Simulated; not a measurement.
**RbAu: strain energy, fitted**

RbAu, Pm-3m, a = 4.098 Å. The structure is a COD entry; whether it is the stable form wasn't checked. The program: r2SCAN, PAW, 500 eV, Γ-centred 10×10×10 mesh on 2 atoms, Gaussian smearing 0.02 eV; no spin polarisation. Series: biaxial strain in the a-b plane, c and atoms relaxed; x is the strain in per cent. y is the free energy over the unstrained cell, V0 = 34.410 Å³/atom.

```
x (%) y (meV/atom)
 -4.5             ?
 -3.0          5.14
 -1.5          1.26
  0.0          0.00
  1.5          1.32
  3.0          5.18
  4.5         11.54
```

Problem. Fit y = c2 x² + c3 x³ to the other rows, turn c2 into a modulus, and predict the missing energy.

Solution. Least squares on the rows shown. y = 0.5714 x² − 0.0001533 x³. In eV per unit strain² c2 is 5.714; M is the biaxial modulus (E = M V0 ε²): 5.714 × 160.2 / (34.410) = 27 GPa. The unstrained cell keeps some stress along the strain, worth a slope of 0.04 meV/atom per %, which the form leaves out. At x = -4.5 the fit asked for gives 11.58 meV/atom. The run gave 11.68 meV/atom, so the fit is 0.10 meV/atom too low, a small miss on the scale of the series.

Spin–orbit coupling is left out, which can shift energies with elements as heavy as these.

Time and hardware: 14 of the runs behind this (inputs of 2 atoms) needed 9.4 to 67 s of wall time each (median 23 s), on one thread (processor not recorded). For example: r2SCAN single point, 9.4 s; r2SCAN cell relaxation (6 runs), 61 to 67 s each. The times give a sense of scale, and aren't a controlled comparison. The program was a development build.
